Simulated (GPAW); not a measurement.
Crystal: CdS (Greenockite).

```
CELL_PARAMETERS angstrom
4.15000 0.00000 0.00000
-2.07500 3.59401 0.00000
0.00000 0.00000 6.73700
ATOMIC_POSITIONS crystal
Cd 0.66667 0.33333 0.50000
Cd 0.33333 0.66667 0.00000
S 0.66667 0.33333 0.87500
S 0.33333 0.66667 0.37500
```

| Property | Result |
| --- | --- |
| Program | GPAW 26.7.0 |
| Task | relaxation of cell and atoms |
| Functional | PW91 |
| Potentials or basis | PAW data sets generated in the run's folder for this functional |
| Cutoff | 600 eV |
| Basis | pw |
| k mesh | 5 × 5 × 3 |
| Occupations | fermi-dirac, width 0.05 eV |
| Spin | no spin polarisation |

At the start: pressure 1.6 GPa; volume 25.12 Å³/atom.

Q: How do energy, volume and symmetry change on relaxing?

A: Over 15 steps the energy falls by 4.0 meV/atom and the volume is 25.88 Å³/atom (+3.0 %); space group P6_3mc (No. 186, to 0.05 Å).

The path:
```csv
step,energy change (eV),largest force (eV/Å),pressure (GPa),volume (Å³)
1,0.0000,0.0641,1.64,100.48
2,-0.0022,0.0555,1.52,100.68
3,-0.0059,0.0400,1.29,101.05
4,-0.0100,0.0206,0.97,101.58
5,-0.0136,0.0008,0.60,102.24
6,-0.0155,0.0163,0.20,102.97
7,-0.0156,0.0244,-0.20,103.73
8,-0.0157,0.0238,-0.20,103.72
9,-0.0157,0.0226,-0.19,103.71
10,-0.0157,0.0208,-0.18,103.69
11,-0.0158,0.0185,-0.17,103.67
12,-0.0158,0.0157,-0.15,103.64
13,-0.0158,0.0126,-0.14,103.60
14,-0.0159,0.0091,-0.12,103.56
15,-0.0159,0.0051,-0.09,103.51
```

Final structure:
```
CELL_PARAMETERS angstrom
4.18826 0.00000 0.00000
-2.09413 3.62714 0.00000
0.00000 0.00000 6.81399
ATOMIC_POSITIONS crystal
Cd 0.66667 0.33333 0.49915
Cd 0.33333 0.66667 0.99915
S 0.66667 0.33333 0.87582
S 0.33333 0.66667 0.37582
```

Caveat: the real-space grid changes only in steps as the cell moves.

Run time: the PW91 cell relaxation behind this (4 atoms in its input) took 5.9 min of wall time on one thread of Arm Neoverse V1. The host was shared, so the time is rough.
